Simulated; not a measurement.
A run of the program is set up as follows.

The input input.yaml:

```yaml
crystal:
  lattice:
    - [4.1521, 0.0, 0.0]
    - [-2.07605, 3.5958240791, 0.0]
    - [0.0, 0.0, 5.6719]
  atoms:
    - { symbol: Te, position: [0.6666666667, 0.3333333333, 0.75] }
    - { symbol: Te, position: [0.3333333333, 0.6666666667, 0.25] }
    - { symbol: Pd, position: [0.0, 0.0, 0.5] }
    - { symbol: Pd, position: [0.0, 0.0, 0.0] }
hamiltonian:
  xc: pbesol
  pseudopotentials: { kind: paw }
kpoints:
  mp_grid: { grid: [7, 7, 5] }
scf:
  occupations: { method: fermi_dirac, width: 0.05 }
  n_extra_bands: 10
output:
  forces: true
  stress: true
  eigenvalues: true
  dos: { projected: true, de: 0.05, nscf_kmesh: { grid: [11, 11, 8] } }
```

Potentials or basis: built-in PAW.

Command:

```console
$ dft run input.yaml --threads 2 --pin off --max-ram 5632MiB --backend cpu --events-out ev --progress --plain --runs-dir out
```

Question: What does it give for the pressure?

Answer: -0.7 GPa.

Question: Predict the density of states at the Fermi level.

Answer: 1.49 states/eV per cell.

Question: What does it give for the band gap on the k mesh?

Answer: None (metal or under the smearing width).

States per cell in windows of 1 eV (zero at the Fermi level; states under -8 eV left out):
```csv
from (eV),total,Pd 4d,Te 5p,Te 5s,Pd 4s
-8.0,0.00,0.00,0.00,0.00,0.00
-7.0,1.42,0.31,1.05,0.01,0.02
-6.0,3.79,1.68,2.02,0.03,0.01
-5.0,5.22,3.30,1.79,0.04,0.00
-4.0,5.41,4.21,1.08,0.04,0.00
-3.0,6.80,6.10,0.53,0.06,0.00
-2.0,3.08,1.82,1.06,0.11,0.00
-1.0,2.22,0.97,1.07,0.10,0.00
0.0,2.38,0.70,1.48,0.05,0.00
1.0,1.66,0.42,1.13,0.01,0.00
2.0,0.08,0.00,0.01,0.00,0.00
3.0,1.49,0.04,0.10,0.00,0.00
4.0,2.27,0.04,0.13,0.00,0.00
5.0,1.96,0.02,0.06,0.00,0.00
6.0,2.80,0.02,0.07,0.00,0.00
7.0,2.55,0.02,0.05,0.00,0.00
```

Caveat: the PAW data sets come from PBE, with cores solved anew for the run's functional, which leaves a small shift of forces and pressure. Spin-orbit coupling is left out, which matters for the levels of Te.

Run time: the run behind this (4 atoms in its input) took 10 s of wall time on 2 threads of Arm Neoverse V1, with a peak memory of 0.41 GiB. The host was shared, so the time is rough. The program was a development build.
